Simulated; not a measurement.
# LaBi (Fm-3m) in the unnamed code: notebook

One crystal, LaBi, is run at these levels: PBEsol; tasks: single point, equation of state.

All numbers are computed with the unnamed code; they aren't measurements. Logs are shortened: lines on timing, memory, paths and dates and some standing lists are left out, and cuts for length are marked.

**The experiment to reproduce.**

“Tuning the electronic and the crystalline structure of LaBi by pressure”, 2016, arxiv:1607.03560 reports, for a powder of LaBi: bulk modulus 52 ± 1 GPa.

The results are compared with them further down.

### 1 The crystal as given

The structure is cubic, space group Fm-3m (No. 225). The conventional cell has a = 6.565 Å, b = 6.565 Å, c = 6.565 Å, α = 90.00°, β = 90.00°, γ = 90.00°. Bi (site symmetry m-3m) has 6 La at 3.28 Å as nearest neighbours. Around La (site symmetry m-3m) lie 6 Bi at 3.28 Å.

### 2 Single point, PBEsol, 33.25 Å³/atom (volume scaled by 0.94)

Contents of input.yaml:

```yaml
crystal:
  lattice:
    - [0.0, 3.2154914019, 3.2154914019]
    - [3.2154914019, 0.0, 3.2154914019]
    - [3.2154914019, 3.2154914019, 0.0]
  atoms:
    - { symbol: Bi, position: [0.5, 0.5, 0.5] }
    - { symbol: La, position: [0.0, 0.0, 0.0] }
hamiltonian:
  xc: pbesol
  pseudopotentials: { kind: paw, source: jth, xc_functional: pbe }
kpoints:
  mp_grid: { grid: [7, 7, 7] }
scf:
  occupations: { method: fermi_dirac, width: 0.05 }
output:
  forces: true
  stress: true
  eigenvalues: true
```

Potentials or basis: JTH PAW.

On the command line:

```sh
> dft run input.yaml --threads 2 --pin off --max-ram 5632MiB --backend cpu --events-out ev --progress --plain --runs-dir out
```

Log:

```text
Warning: the checks of this Bi dataset prove no rule for summing its radial tables, as where they were carried onto another mesh than they were made on, and Gregory's rule is taken, under which a leading mesh point left out moves its sums only by what lay on the interval it spanned. That does not make them correct, and they differ from Quantum ESPRESSO's on this file; a re-export a fraction of a mesh step off can move them. hamiltonian.pseudopotentials.radial_quadrature: simpson_from_first_knot sums it by `pw.x`'s rule; on a PAW file no value gives `pw.x`'s numbers. What more to know: hamiltonian.pseudopotentials.radial_quadrature, in the input reference
Warning: the checks of this La dataset prove no rule for summing its radial tables, as where they were carried onto another mesh than they were made on, and Gregory's rule is taken, under which a leading mesh point left out moves its sums only by what lay on the interval it spanned. That does not make them correct, and they differ from Quantum ESPRESSO's on this file; a re-export a fraction of a mesh step off can move them. hamiltonian.pseudopotentials.radial_quadrature: simpson_from_first_knot sums it by `pw.x`'s rule; on a PAW file no value gives `pw.x`'s numbers. What more to know: hamiltonian.pseudopotentials.radial_quadrature, in the input reference
Warning: RAYON_NUM_THREADS=2 ignored (pool sized by the plan → 2); use --threads N
Engine: dft, aarch64-unknown-linux-gnu
Pseudopotentials: kind: paw
Pseudopotential: Bi, paw, valence charge 15, recommended cutoff 1800 eV (normal), Bi.paw
Pseudopotential: La, paw, valence charge 11, recommended cutoff 840 eV (normal), La.paw
Functional definition: PBEsol
  exchange = pbesol_x
  correlation = pbesol_c
Crystal: 2 atoms, lattice volume = 66.492 Å³
Basis set: ecut = 1800 eV, 11575 PW (Γ), exchange–correlation on 128×128×128 points (8 copies of the dense FFT grid, shifted against one another)
Bands: 17, of which v1, the nominal top of the filled ones, is band 13 counted from 1 (12 counted from 0)
Symmetry: 48 space group operations
Space group: Fm-3m (ITA 225), of the structure as read, at distance tolerance 4.1e-5 Å
k-points: 20 of 343
Non-local potential: Bi, projectors of the file, l = 0: 2, l = 1: 2, l = 2: 2
Non-local potential: La, projectors of the file, l = 0: 2, l = 1: 2, l = 2: 2, l = 3: 2
PAW form: soft (Blöchl's): semilocal exchange-correlation on the pseudo side does not see the compensation charge
PAW frozen core: La, regenerated for the run's functional, and the local potential with it (the file was generated under x = pbe(κ = 0.804, μ = 0.2195149727645171), c = pbe(β = 0.06672455060314922))
PAW one-centre angular grid: Bi, 590 points (default); XC on 64 Gauss nodes
PAW one-centre angular grid: La, 590 points (default); XC on 64 Gauss nodes
Initial density: superposition of atomic densities (chi_scale 0.1, normalization cell, long waves kept (reshape's long-wave potential 0.00 eV rms))
Initial wavefunctions: pseudopotential atomic-orbital guess
Functional: x = pbesol(κ = 0.804, μ = 0.12345679012345678), c = pbesol(β = 0.046)
SCF iter   1: F=—  HF=-18327.613969 eV  |F-HF|=—  |Δ(HF+E_count)|=         —  Δρ=3.85e-2  dr2=2.05e0  ethr=3.10e-3  ⟨swp⟩=5.8  Hψ=2005  notcnv=0
preconditioner: auto → Kerker (q_TF=auto, 2.333 Å⁻¹)  [metal: Δε(μ)=0.182 eV  Ē_g=14.373 eV  σ=0.050 eV  W_gap=0.50  n_scr=14 (ndim 8)  ℏωp=22.3 eV  f_vac=0.000  D(μ)=0.75/eV (n_scr^D=0)]
SCF iter   2: F=—  HF=-18327.092502 eV  |F-HF|=—  |Δ(HF+E_count)|=   5.21e-1  Δρ=1.68e-2  dr2=3.04e-1  ethr=3.10e-3  ⟨swp⟩=4.2  Hψ=904  notcnv=0
SCF iter   3: F=—  HF=-18327.001701 eV  |F-HF|=—  |Δ(HF+E_count)|=   9.08e-2  Δρ=6.58e-3  dr2=4.21e-2  ethr=1.17e-3  ⟨swp⟩=3.5  Hψ=674  notcnv=0
SCF iter   4: F=—  HF=-18326.994063 eV  |F-HF|=—  |Δ(HF+E_count)|=   7.64e-3  Δρ=1.20e-3  dr2=1.29e-3  ethr=1.62e-4  ⟨swp⟩=3.3  Hψ=769  notcnv=0
SCF iter   5: F=—  HF=-18326.994082 eV  |F-HF|=—  |Δ(HF+E_count)|=   1.92e-5  Δρ=3.68e-4  dr2=1.86e-4  ethr=4.94e-6  ⟨swp⟩=2.1  Hψ=458  notcnv=0
SCF iter   6: F=—  HF=-18326.994068 eV  |F-HF|=—  |Δ(HF+E_count)|=   1.34e-5  Δρ=9.89e-5  dr2=6.52e-6  ethr=7.15e-7  ⟨swp⟩=2.8  Hψ=546  notcnv=0
SCF iter   7: F=—  HF=-18326.994100 eV  |F-HF|=—  |Δ(HF+E_count)|=   3.11e-5  Δρ=1.44e-5  dr2=1.10e-7  ethr=2.51e-8  ⟨swp⟩=2.9  Hψ=669  notcnv=0
SCF iter   8: F=-18326.994100 eV  HF=-18326.994100 eV  |F-HF|=1.67e-9  |Δ(HF+E_count)|=   5.74e-8  Δρ=4.41e-6  dr2=1.26e-8  ethr=3.85e-10  ⟨swp⟩=10.8  Hψ=2251  notcnv=0
SCF 1 converged in 8 iterations: F = -18326.994100 eV  dr2 = 1.26e-8
SCF converged after 8 iterations
Free energy (F): -18326.994100 eV
Harris-Foulkes:  -18326.994100 eV  (|F-HF|=1.67e-9)
Internal energy: -18326.990814 eV  (E = F + TS)
E sigma→0 (E₀):  -18326.992457 eV
Entropy (-TS):   -0.003286 eV (-1.643 meV/atom)
Fermi energy:    10.890108 eV
--- Per-component energies (eV) ---
  E_band       = -124.139305
  E_kinetic    = 398.694720
  E_local      = -1927.846692  (includes V_loc(G=0)·N_el)
  E_nonlocal   = 808.652401
  E_hartree    = 651.044194
  E_xc         = -354.393093
  E_vxc        = -310.880440  (∫ρ·V_xc dr)
  E_paw        = -15724.684914  (= ΣΔE_a)
  E_vpaw       = -394.850269  (= ΣTr[D̂ρ^β])
  E_aug_tail   = -0.000008  (compensation charges beyond the density's cutoff)
  E_ewald      = -2178.620161
  E_core_change = 0.162739  (= ΣΔE_core)
  E_smearing   = -0.003286  (= −TS)
  E_closure    = 0.000000  (closes the sum)
  Σ components = -18326.994100   (vs F -18326.994100, Δ=0.00e0)
--- Forces (eV/Å), atoms counted from 1 ---
  atom   1  Bi     0.00000000    -0.00000000     0.00000000
  atom   2  La    -0.00000000    -0.00000000     0.00000000
  max |Σ_I F_I| component: 3.10e-29 eV/Å
--- Stress (GPa, compression-positive) ---
        3.602625       0.000000       0.000000
       -0.000000       3.602625      -0.000000
        0.000000      -0.000000       3.602625
  P = ⅓ Tr σ = 3.6026 GPa (36.026 kbar)
--- Band table (eV; the first three rows and the last of 20) ---
  k-point 0: bands = ["-21.5734", "-10.7561", "-10.7561", "-10.6955", "-10.6955", "-10.6955", "-5.2037", "-5.2037", "-5.2037", "0.2714", "11.2510", "11.2510", "11.2510", "12.1545", "12.1545", "12.1545", "12.8860"]
  k-point 1: bands = ["-21.5690", "-10.7608", "-10.7608", "-10.6955", "-10.6940", "-10.6940", "-5.2997", "-5.1936", "-5.1936", "0.4964", "10.0631", "10.5853", "10.5853", "12.2065", "12.3887", "12.3887", "13.0906"]
  k-point 2: bands = ["-21.5590", "-10.7716", "-10.7716", "-10.6955", "-10.6904", "-10.6904", "-5.4978", "-5.1707", "-5.1707", "1.0194", "8.5244", "9.7185", "9.7185", "12.3550", "12.8117", "12.8117", "13.2540"]
  k-point 19: bands = ["-21.5460", "-10.7694", "-10.7437", "-10.6930", "-10.6889", "-10.6810", "-5.4299", "-5.4134", "-5.2714", "1.0655", "8.8423", "9.4092", "9.6059", "12.4422", "12.8423", "13.1310", "13.1655"]
```

Run time: 6.6 s. Hardware: 2 threads of Arm Neoverse V1, shared host; peak memory 0.72 GiB.

Results:

```
Free energy            : -18326.9941 eV
Pressure               : 3.6 GPa
Band gap on the k mesh : none (metal or under the smearing width)
```

Caveat: spin-orbit coupling is left out, which moves the levels of the heavy elements.

### 3 Single point, PBEsol, 33.95 Å³/atom (volume scaled by 0.96)

input.yaml: that of step 2 with these lines changed.

```diff
@@ -2,5 +2,5 @@
   lattice:
-    - [0.0, 3.2154914019, 3.2154914019]
-    - [3.2154914019, 0.0, 3.2154914019]
-    - [3.2154914019, 3.2154914019, 0.0]
+    - [0.0, 3.2381364536, 3.2381364536]
+    - [3.2381364536, 0.0, 3.2381364536]
+    - [3.2381364536, 3.2381364536, 0.0]
   atoms:
```

Potentials or basis: JTH PAW.

On the command line:

```sh
> dft run input.yaml --threads 2 --pin off --max-ram 5632MiB --backend cpu --events-out ev --progress --plain --runs-dir out
```

Wall time 7.8 s (2 threads of Arm Neoverse V1, shared host); peak memory 0.72 GiB.

It converged, with:

* Free energy: -18327.0198 eV
* Pressure: 2.2 GPa
* Band gap on the k mesh: none (metal or under the smearing width)

Caveat: spin-orbit coupling is left out, which moves the levels of the heavy elements.

### 4 Single point, PBEsol, 34.66 Å³/atom (volume scaled by 0.98)

input.yaml: that of step 3 with these lines changed.

```diff
@@ -2,5 +2,5 @@
   lattice:
-    - [0.0, 3.2381364536, 3.2381364536]
-    - [3.2381364536, 0.0, 3.2381364536]
-    - [3.2381364536, 3.2381364536, 0.0]
+    - [0.0, 3.2604691349, 3.2604691349]
+    - [3.2604691349, 0.0, 3.2604691349]
+    - [3.2604691349, 3.2604691349, 0.0]
   atoms:
```

On the command line:

```sh
> dft run input.yaml --threads 2 --pin off --max-ram 5632MiB --backend cpu --events-out ev --progress --plain --runs-dir out
```

It took 7.8 s on 2 threads of Arm Neoverse V1, shared host; peak memory 0.73 GiB.

It converged, with:

| Item | Value |
| --- | --- |
| Free energy | -18327.0339 eV |
| Pressure | 1.0 GPa |
| Band gap on the k mesh | none (metal or under the smearing width) |

Caveat: spin-orbit coupling is left out, which moves the levels of the heavy elements.

### 5 Single point, PBEsol, 35.37 Å³/atom

input.yaml: that of step 4 with these lines changed.

```diff
@@ -2,5 +2,5 @@
   lattice:
-    - [0.0, 3.2604691349, 3.2604691349]
-    - [3.2604691349, 0.0, 3.2604691349]
-    - [3.2604691349, 3.2604691349, 0.0]
+    - [0.0, 3.2825, 3.2825]
+    - [3.2825, 0.0, 3.2825]
+    - [3.2825, 3.2825, 0.0]
   atoms:
@@ -19 +19,5 @@
   eigenvalues: true
+  write_density: true
+  write_potential: true
+  elf: true
+  volumetric_format: npy
```

On the command line:

```sh
> dft run input.yaml --threads 2 --pin off --max-ram 5632MiB --backend cpu --events-out ev --progress --plain --runs-dir out
```

Run time: 11 s. Hardware: 2 threads of Arm Neoverse V1, shared host; peak memory 0.8 GiB.

Results (log left out):

```
Free energy            : -18327.0378 eV
Pressure               : -0.1 GPa
Band gap on the k mesh : none (metal or under the smearing width)
```

Caveat: spin-orbit coupling is left out, which moves the levels of the heavy elements.

### 6 Single point, PBEsol, 36.08 Å³/atom (volume scaled by 1.02)

input.yaml: that of step 5 with these lines changed.

```diff
@@ -2,5 +2,5 @@
   lattice:
-    - [0.0, 3.2825, 3.2825]
-    - [3.2825, 0.0, 3.2825]
-    - [3.2825, 3.2825, 0.0]
+    - [0.0, 3.3042390441, 3.3042390441]
+    - [3.3042390441, 0.0, 3.3042390441]
+    - [3.3042390441, 3.3042390441, 0.0]
   atoms:
@@ -19,5 +19 @@
   eigenvalues: true
-  write_density: true
-  write_potential: true
-  elf: true
-  volumetric_format: npy
```

Potentials or basis: JTH PAW.

On the command line:

```sh
> dft run input.yaml --threads 2 --pin off --max-ram 5632MiB --backend cpu --events-out ev --progress --plain --runs-dir out
```

It took 8.1 s on 2 threads of Arm Neoverse V1, shared host; peak memory 0.81 GiB.

The run converged. Its results:

* Free energy: -18327.0323 eV
* Pressure: -1.1 GPa
* Band gap on the k mesh: none (metal or under the smearing width)

Caveat: spin-orbit coupling is left out, which moves the levels of the heavy elements.

### 7 Single point, PBEsol, 36.78 Å³/atom (volume scaled by 1.04)

input.yaml: that of step 6 with these lines changed.

```diff
@@ -2,5 +2,5 @@
   lattice:
-    - [0.0, 3.3042390441, 3.3042390441]
-    - [3.3042390441, 0.0, 3.3042390441]
-    - [3.3042390441, 3.3042390441, 0.0]
+    - [0.0, 3.325695743, 3.325695743]
+    - [3.325695743, 0.0, 3.325695743]
+    - [3.325695743, 3.325695743, 0.0]
   atoms:
```

On the command line:

```sh
> dft run input.yaml --threads 2 --pin off --max-ram 5632MiB --backend cpu --events-out ev --progress --plain --runs-dir out
```

Wall time 9.5 s (2 threads of Arm Neoverse V1, shared host); peak memory 0.81 GiB.

Results (log left out):

| Property | Result |
| --- | --- |
| Free energy | -18327.0185 eV |
| Pressure | -2.0 GPa |
| Band gap on the k mesh | none (metal or under the smearing width) |

Caveat: spin-orbit coupling is left out, which moves the levels of the heavy elements.

### 8 Single point, PBEsol, 37.49 Å³/atom (volume scaled by 1.06)

input.yaml: that of step 7 with these lines changed.

```diff
@@ -2,5 +2,5 @@
   lattice:
-    - [0.0, 3.325695743, 3.325695743]
-    - [3.325695743, 0.0, 3.325695743]
-    - [3.325695743, 3.325695743, 0.0]
+    - [0.0, 3.3468790896, 3.3468790896]
+    - [3.3468790896, 0.0, 3.3468790896]
+    - [3.3468790896, 3.3468790896, 0.0]
   atoms:
```

On the command line:

```sh
> dft run input.yaml --threads 2 --pin off --max-ram 5632MiB --backend cpu --events-out ev --progress --plain --runs-dir out
```

Run time: 10 s. Hardware: 2 threads of Arm Neoverse V1, shared host; peak memory 0.82 GiB.

It converged, with:

```
Free energy            : -18326.9972 eV
Pressure               : -2.8 GPa
Band gap on the k mesh : none (metal or under the smearing width)
```

Caveat: spin-orbit coupling is left out, which moves the levels of the heavy elements.

### 9 Equation of state, PBEsol

Potentials or basis: JTH PAW.

No new run: the results of the series are fitted here.

What came out:

```
Equilibrium volume                      : 35.29 Å³/atom
Bulk modulus                            : 53 GPa
Pressure derivative of the bulk modulus : 4.3
```

Energy against volume, from the lowest point:
| volume (Å³/atom) | energy (meV/atom) |
| --- | --- |
| 33.246 | 21.84 |
| 33.954 | 9.01 |
| 34.661 | 1.92 |
| 35.368 | 0.00 |
| 36.076 | 2.73 |
| 36.783 | 9.63 |
| 37.490 | 20.29 |

Caveat: spin-orbit coupling is left out, which moves the levels of the heavy elements.

### 10 How close it comes

Step 9. Against the measured bulk modulus of LaBi, 52 GPa (powder; “Tuning the electronic and the crystalline structure of LaBi by pressure”, 2016, arxiv:1607.03560), the calculated 53 GPa is off by +1.9 %. The fit is for a static lattice scaled at fixed shape and fixed fractional positions.
